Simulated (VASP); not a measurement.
Crystal: ScHO2.

```
Sc O H
1.0
     3.40191    0.00000    0.00000
     0.60276    3.81033    0.00000
     1.04411    0.34345    7.08719
Sc O H
2 4 2
Direct
  0.43456 0.80680 0.30637
  0.58882 0.18785 0.68356
  0.95756 0.84786 0.16332
  0.05860 0.15934 0.84116
  0.70577 0.70492 0.57230
  0.28446 0.29203 0.43124
  0.01992 0.03081 0.97563
  0.02857 0.47248 0.48693
```

The cell comes from a database or a generator and needn't be the stable form of this composition.

```yaml
Program: VASP 6.6.1
Task: single point
Functional: PBE
Potentials_or_basis: VASP PAW PBE potentials, release 64 (Sc_sv, O, H)
Cutoff: 520 eV
k_mesh: 8 × 7 × 4
Occupations: fermi-dirac, width 0.05 eV
Spin: no spin polarisation
```

On this cell: pressure 0.8 GPa; largest force 0.151 eV/Å; band gap on the k mesh 4.48 eV, indirect (least direct gap 4.52 eV).

The same run follows on a disturbed copy (atoms moved at random, drawn with an rms of 0.05 Å):

```
Sc O H
1.0
     3.40191    0.00000    0.00000
     0.60276    3.81033    0.00000
     1.04411    0.34345    7.08719
Sc O H
2 4 2
Direct
  0.44139 0.80838 0.30510
  0.58104 0.19787 0.68463
  0.95325 0.84587 0.16323
  0.08993 0.16141 0.83407
  0.70089 0.69945 0.57097
  0.27755 0.28786 0.42943
  0.03509 0.03470 0.97477
  0.01318 0.46457 0.48716
```

What changes?

The energy moves by +21.9 meV/atom; pressure 1.6 GPa; largest force 2.545 eV/Å; band gap on the k mesh 4.61 eV, indirect (least direct gap 4.71 eV).

Forces in eV/Å, atoms in the order of the input:
```
Sc  -0.598 -0.194  0.459
Sc   1.380 -0.385 -1.237
O    0.569  0.306 -0.706
O   -1.686 -0.379  1.868
O   -0.005  0.275  0.182
O    0.039  0.169  0.056
H   -0.022  0.089 -0.388
H    0.324  0.119 -0.234
```

Stress tensor (GPa, compression positive):
```
 4.96  0.19 -3.62
 0.19 -0.55  0.69
-3.62  0.69  0.53
```

Caveats: an odd mesh through Γ misses points on the zone boundary, where band edges often lie.

Run times: of two timed runs behind this (PBE single point; inputs of 8 atoms), the shorter took 4.3 min of wall time and the longer 4.5 min, on one MPI rank of Intel Xeon Platinum 8488C (Sapphire Rapids). Launch command: `mpirun -np 1 vasp_std > vasp.out`. The hosts were shared with other jobs, which can slow a run.
